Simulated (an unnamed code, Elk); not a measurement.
**Convergence of AgO**

```
Ag O
1.0
     0.00000    2.40800    2.40800
     2.40800    0.00000    2.40800
     2.40800    2.40800    0.00000
Ag O
1 1
Direct
  0.00000 0.00000 0.00000
  0.75000 0.75000 0.75000
```

Atoms are numbered in the order listed.

The cell comes from COD entry 7109246, which wasn't checked; take it as a given geometry.

Sphere radii of the base run: Ag 2.13, O 1.47 bohr.

All numbers below come from DFT, PBE, all-electron APW+lo, Dirac cores, scalar-relativistic bands in Elk 11.2.3 with local patches.

Sampling and basis: a Γ-centred 10×10×10 k mesh, Fermi–Dirac smearing of 0.0136 eV, R·Kmax = 8 on the mean sphere radius, lmax = 10, no spin polarisation; the unnamed code's LAPW agrees with Elk's plain run of this crystal in finding no gap (where the two part, Elk's levels and gaps are left out). One setting is then changed at a time.

The energy still moves near the base value, so the base itself isn't converged in absolute energy; differences converge sooner.

```csv
rgkmax,free energy less the base's (meV/atom),Ag1 1s below the Fermi level (eV),charge in the sphere of Ag1 (e),loops,basis size at Γ
8.0 (base),0.0,25312.20,44.739,17,309
4,11662,25313.20,44.418,16,53
5,3528,25312.32,44.630,18,91
7,155,25312.22,44.734,18,195
10,?,25312.19,44.741,18,563
7.5,?,25312.20,44.738,18,285
```

(1) Give the missing entry: row "7.5", column "free energy less the base's (meV/atom)".

(2) Give the missing entry: row "10", column "free energy less the base's (meV/atom)".

Answers

(1) 48.9.

(2) -41.4.

Wall time of the runs with 2 atoms in the input: unnamed code, 26 s. They ran on one thread of Arm Neoverse N1 (where recorded). Some hosts were shared with other jobs. The unnamed code was a development build.
